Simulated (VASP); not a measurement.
Wanted: an ASE script for a VASP 6.6.1 run.

| Property | Result |
| --- | --- |
| Task | single point |
| Functional | PBEsol |
| Potentials or basis | VASP PAW PBE potentials, release 64 (Te_GW, Ti_sv_GW, Li_GW) |
| Cutoff | 550 eV |
| k mesh | 8 × 8 × 4 |
| Occupations | gaussian, width 0.05 eV |
| Spin | no spin polarisation |
| Further INCAR settings | ALGO = Normal; EDIFF = 1.00e-07; NBANDS = 20 |

The structure of LiTiTe2 lies in LiTiTe2.cif:

```cif
data_LiTiTe2
_cell_length_a 4.00214553
_cell_length_b 4.00214553
_cell_length_c 6.87854798
_cell_angle_alpha 90.00000000
_cell_angle_beta 90.00000000
_cell_angle_gamma 120.00000000
_space_group_name_H-M_alt 'P-3m1'
_space_group_name_Hall '-P 3 2"'
_space_group_IT_number 164
loop_
_space_group_symop_operation_xyz
'x,y,z'
'-x,-y,-z'
'-y,x-y,z'
'y,-x+y,-z'
'-x+y,-x,z'
'x-y,x,-z'
'y,x,-z'
'-y,-x,z'
'x-y,-y,-z'
'-x+y,y,z'
'-x,-x+y,-z'
'x,x-y,z'
loop_
_atom_site_label
_atom_site_type_symbol
_atom_site_symmetry_multiplicity
_atom_site_Wyckoff_symbol
_atom_site_fract_x
_atom_site_fract_y
_atom_site_fract_z
_atom_site_occupancy
Te1 Te 2 d 0.6666666667 0.3333333333 0.7613636500 1
Ti1 Ti 1 a 0.0000000000 0.0000000000 0.0000000000 1
Li1 Li 1 b 0.0000000000 0.0000000000 0.5000000000 1
```

The cell comes from a database or a generator and needn't be the stable form of this composition.

The input as run:

run.py

```python
from ase.calculators.vasp import Vasp
from ase.dft.bandgap import bandgap
from ase.io import read

atoms = read('LiTiTe2.cif', primitive_cell=True, subtrans_included=False)
calc = Vasp(
    directory='calc',
    xc='pbesol',
    pp='PBE',
    setups={'base': 'minimal', 'Te': '_GW', 'Ti': '_sv_GW', 'Li': '_GW'},
    prec='Accurate',
    encut=550,
    ediff=1e-07,
    ismear=0,
    sigma=0.05,
    lreal=False,
    lasph=True,
    nelm=80,
    algo='Normal',
    isif=2,
    lwave=False,
    lcharg=False,
    kpts=[8, 8, 4],
    gamma=True,
    nbands=20,
)
atoms.calc = calc

print('energy (eV):', atoms.get_potential_energy())
print('free energy (eV):', atoms.get_potential_energy(force_consistent=True))
print('forces (eV/A):')
print(atoms.get_forces())
print('stress (eV/A^3, Voigt):', atoms.get_stress())
print('Fermi level (eV):', calc.get_fermi_level())
gap, top, bottom = bandgap(calc)
print('band gap (eV):', gap, 'from (spin, k, band)', top, 'to', bottom)
```

Potentials or basis: VASP PAW PBE potentials, release 64 (Te_GW, Ti_sv_GW, Li_GW).

Command:

```sh
$ python run.py
```

Results of the run:

```yaml
Pressure: -3.6 GPa
Largest_force: 0.150 eV/Å
Band_gap_on_the_k_mesh: none (metal or under the smearing width)
```

Caveat: the PAW data sets were made with another functional, which shifts forces and pressure a little.

It took 2.1 min on 1 thread of Intel(R) Xeon(R) Platinum 8259CL CPU @ 2.50GHz (Skylake/Cascade Lake) (shared host), peak memory 0.3 GiB.
